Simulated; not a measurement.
## ZrO2: gradients before and after relaxing the atoms

Start: an entry of the Crystallography Open Database (COD), taken as it stands.

```cif
data_ZrO2
_symmetry_space_group_name_H-M 'P2_1/c'
_symmetry_Int_Tables_number 14
_cell_length_a 5.1450
_cell_length_b 5.2075
_cell_length_c 5.3107
_cell_angle_alpha 90.000
_cell_angle_beta 99.230
_cell_angle_gamma 90.000
loop_
_atom_site_label
_atom_site_type_symbol
_atom_site_symmetry_multiplicity
_atom_site_Wyckoff_symbol
_atom_site_fract_x
_atom_site_fract_y
_atom_site_fract_z
Zr Zr 4 e 0.2758 0.0411 0.2082
O5 O 4 e 0.0703 0.3359 0.3406
O9 O 4 e 0.4423 0.7549 0.4789
```

One atom of each set is listed.

Level of theory: DFT, PBE, plane waves and PAW (field gradients read without the response of the frozen cores, which leaves them typically 4 to 6 % off), scalar-relativistic, 420 eV cutoff, Γ-centred 4×4×4 k-points, Fermi–Dirac smearing 0.02 eV.

The largest force at the start is 0.35 eV/Å. Relaxing the ions at fixed cell moves them by 0.032 Å at most (atom 9, O) and 0.021 Å rms. End positions:

Zr (0.2767, 0.0421, 0.2096)
O5 (0.0712, 0.3377, 0.3399)
O9 (0.4479, 0.7578, 0.4795)

```
site  moved (Å)   first shell before    first shell after  V_zz before (10²¹ V/m²)  η before
  Zr      0.010   7 O at 2.05–2.28 Å   7 O at 2.05–2.25 Å                     5.07      0.41
  O5      0.012  3 Zr at 2.05–2.16 Å  3 Zr at 2.05–2.17 Å                     1.14      0.84
  O9      0.032  4 Zr at 2.15–2.28 Å  4 Zr at 2.15–2.25 Å                     1.06      0.94
```

Question: What are V_zz and η after the relaxation?

Answer: 

| site | V_zz after | η after | change of V_zz |
| --- | --- | --- | --- |
| Zr | 5.52 | 0.12 | +0.45 |
| O5 | 1.11 | 0.81 | -0.03 |
| O9 | 1.13 | 0.81 | +0.07 |

The largest change of V_zz is on Zr, from 5.07 to 5.52. In per cent, |V_zz| changes by +9 on Zr, -3 to +6 on O (all sites that start above 0.5). Where |V_zz| stays above 0.1, η moves most on Zr, from 0.41 to 0.12.

Without spin–orbit coupling (the program notes it for Zr) the gradients can shift by some per cent, and by up to a factor of two, as the program warns.
Before: At this cell the principal stresses reach 5 GPa in size with PBE, which can matter for small gradients.
After: At this cell the principal stresses reach 6 GPa in size with PBE, which can matter for small gradients.

Time and hardware: of two timed runs behind this (inputs of 12 atoms), the shorter took 14 s of wall time and the longer 46 s, on one thread of Intel Xeon Platinum 8488C (Sapphire Rapids). Launch command: `dft run input.yaml --threads 1 --pin off --max-ram 3072MiB --backend cpu --events-out ev --progress --plain --runs-dir out`. The hosts were shared, and the program was a development build.
